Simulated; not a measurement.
**GaN with Ge replacing Ga — gradients around a point defect**

Defect: Ge replacing Ga, cell charge +1, 32 atoms; a supercell of GaN (wurtzite type, P6_3mc) built from a COD entry (the entry's cell lengths or inner coordinates differ somewhat from later room-temperature determinations), with all atoms left at the host's positions.

```yaml
crystal:
  lattice:
    - [6.36000, 0.00000, 0.00000]
    - [-3.18000, 5.50792, 0.00000]
    - [0.00000, 0.00000, 10.33200]
  atoms:
    - { symbol: Ge, position: [0.16667, 0.33333, 0.00000] }
    - { symbol: Ga, position: [0.16667, 0.33333, 0.50000] }
    - { symbol: Ga, position: [0.16667, 0.83333, 0.00000] }
    - { symbol: Ga, position: [0.16667, 0.83333, 0.50000] }
    - { symbol: Ga, position: [0.66667, 0.33333, 0.00000] }
    - { symbol: Ga, position: [0.66667, 0.33333, 0.50000] }
    - { symbol: Ga, position: [0.66667, 0.83333, 0.00000] }
    - { symbol: Ga, position: [0.66667, 0.83333, 0.50000] }
    - { symbol: Ga, position: [0.33333, 0.16667, 0.25000] }
    - { symbol: Ga, position: [0.33333, 0.16667, 0.75000] }
    - { symbol: Ga, position: [0.33333, 0.66667, 0.25000] }
    - { symbol: Ga, position: [0.33333, 0.66667, 0.75000] }
    - { symbol: Ga, position: [0.83333, 0.16667, 0.25000] }
    - { symbol: Ga, position: [0.83333, 0.16667, 0.75000] }
    - { symbol: Ga, position: [0.83333, 0.66667, 0.25000] }
    - { symbol: Ga, position: [0.83333, 0.66667, 0.75000] }
    - { symbol: N, position: [0.16667, 0.33333, 0.18750] }
    - { symbol: N, position: [0.16667, 0.33333, 0.68750] }
    - { symbol: N, position: [0.16667, 0.83333, 0.18750] }
    - { symbol: N, position: [0.16667, 0.83333, 0.68750] }
    - { symbol: N, position: [0.66667, 0.33333, 0.18750] }
    - { symbol: N, position: [0.66667, 0.33333, 0.68750] }
    - { symbol: N, position: [0.66667, 0.83333, 0.18750] }
    - { symbol: N, position: [0.66667, 0.83333, 0.68750] }
    - { symbol: N, position: [0.33333, 0.16667, 0.43750] }
    - { symbol: N, position: [0.33333, 0.16667, 0.93750] }
    - { symbol: N, position: [0.33333, 0.66667, 0.43750] }
    - { symbol: N, position: [0.33333, 0.66667, 0.93750] }
    - { symbol: N, position: [0.83333, 0.16667, 0.43750] }
    - { symbol: N, position: [0.83333, 0.16667, 0.93750] }
    - { symbol: N, position: [0.83333, 0.66667, 0.43750] }
    - { symbol: N, position: [0.83333, 0.66667, 0.93750] }
```

Sites (sets of like atoms) are named by element and the number of their first atom in this list.

The defect sits at fractional position (0.1667, 0.3333, 0.0000).

Computed with an electronic-structure code: DFT, PBE, plane waves and PAW, scalar-relativistic, 420 eV cutoff, Γ-centred 4×4×2 k-points, Fermi–Dirac smearing 0.01 eV, cell charge +1.

Conventions: |V_zz| ≥ |V_yy| ≥ |V_xx|, η = (V_xx − V_yy)/V_zz, C_Q = eQV_zz/h.

Moments used: Q(73Ge) = -196.0 mb; Q(14N) = 20.44 mb; Q(69Ga) = 171.0 mb.

The last gradient column comes from a run on the pure host: its own cell of 4 atoms at the same lattice, PBE, 12×12×7 k-points, atoms as given. Small differences can come from the two k-meshes. Its pressure is 7 GPa.

Q: What gradients do the nuclei at and around the defect feel?

A: The run is not spin-polarised.

| site | atoms alike | distance (Å) | to the next image (Å) | V_zz (10²¹ V/m²) | η | C_Q (MHz) | V_zz (η) in the pure host |
| --- | --- | --- | --- | --- | --- | --- | --- |
| Ge | 1 | 0.00 | 6.36 | -0.95 | 0.00 | 4.49 | Ga -0.24 (0.00) |
| N17 | 1 | 1.94 | 6.65 | 3.33 | 0.00 | 1.64 | 0.071 (0.00) |
| N26 | 3 | 1.95 | 4.90 | 3.24 | 0.16 | 1.60 | 0.071 (0.00) |
| Ga9 | 3 | 3.17 | 5.50 | 1.89 | 0.62 | 7.83 | -0.24 (0.00) |
| Ga10 | 3 | 3.17 | 5.50 | 2.06 | 0.07 | 8.52 | -0.24 (0.00) |
| Ga3 | 3 | 3.18 | 3.18 | -2.23 | 0.38 | -9.23 | -0.24 (0.00) |
| N31 | 1 | 5.82 | 5.82 | 0.33 | 0.00 | 0.163 | 0.071 (0.00) |
| Ga4 | 3 | 6.07 | 6.07 | 0.27 | 0.56 | 1.11 | -0.24 (0.00) |

The nearest sites are listed, then the nearest (where missing) and the farthest of each element: 8 of 16 sites, with |V_zz| up to 0.94 on the others.

Against the pure host, among the host's own atoms, the gradient tensor moves most on N26 at 1.95 Å, by 3.27 along its most changed direction (V_zz from 0.071 to 3.24, now along another axis); on Ga4, the farthest listed (6.07 Å), it moves by 0.50. On N26 and Ga9 the largest value lies along another axis than in the host, so the two V_zz can't be compared directly. On Ga10 and Ga4 the defect's part outweighs the host's, and V_zz turns sign along the same axis.

The impurity has 4 N at 1.94–1.95 Å.

The defect repeats with the cell of 32 atoms, so it feels its images. Ga3, N31 and Ga4 lie about as near to a second image as to the first, so V_zz and η there (zeros too) aren't those beside a lone defect. A uniform background compensates the cell's charge. The cell keeps the host's lattice, and with the defect in it the PBE pressure is 8 GPa (in a charged cell this depends on the convention for the mean potential). The neighbours have not yet relaxed around the defect (largest force 1.5 eV/Å), and relaxing can change the values around it severalfold.

The run took 83 s of wall time (83 s of CPU time) and 0.98 GiB at its peak, on 1 thread of AMD EPYC 7R43 64-Core Processor (Zen 3) (x86_64; 48 cores open to the job, memory cap 3.0 GiB, no GPU), a shared host with a load of 0.5 a core.
